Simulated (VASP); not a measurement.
The system is LiTaO3.

```xyz
10
Lattice="2.5701 1.4838 4.5907 -2.5701 1.4838 4.5907 0.0000 -2.9677 4.5907" Properties=species:S:1:pos:R:3 pbc="T T T"
Li    0.0000    0.0000    9.8793
Li    0.0000    0.0000    2.9932
Ta    0.0000    0.0000    0.0094
Ta    0.0000    0.0000    6.8954
O    -0.9240   -1.2719    8.2214
O    -0.6395    1.4361    8.2214
O     1.5635   -0.1643    8.2214
O     0.6395   -1.5315    5.9261
O     1.0066    1.3196    5.9261
O    -1.6461    0.2120    5.9261
```

Base run:

| Quantity | Value |
| --- | --- |
| Program | VASP 6.6.1 |
| Functional | r2SCAN |
| Potentials or basis | VASP PAW PBE potentials, release 64 (Li_sv, Ta_pv, O) |
| Cutoff | 520 eV |
| k mesh | 6 × 6 × 6 |
| Occupations | gaussian, width 0.02 eV |
| Spin | no spin polarisation |

Its results: band gap on the k mesh 4.23 eV, indirect (least direct gap 4.26 eV).

Question: The run is repeated on the same cell with these changes: functional from r2SCAN to PBEsol. What comes out?

Answer: Band gap on the k mesh 3.71 eV, indirect (least direct gap 3.73 eV).

r2SCAN gives the wider gap, since meta-GGAs in the generalised Kohn-Sham scheme recover part of the derivative discontinuity.

Caveats: spin-orbit coupling is left out, which moves the levels of the heavy elements.

Wall-clock times with 10 atoms in the input: PBEsol band structure, 10 min; r2SCAN band structure, 29 min. They ran on one MPI rank of Intel Xeon Platinum 8488C (Sapphire Rapids). Launch command: `mpirun -np 1 vasp_std > vasp.out`. Each time covers all that its run computed. The hosts were shared with other jobs.
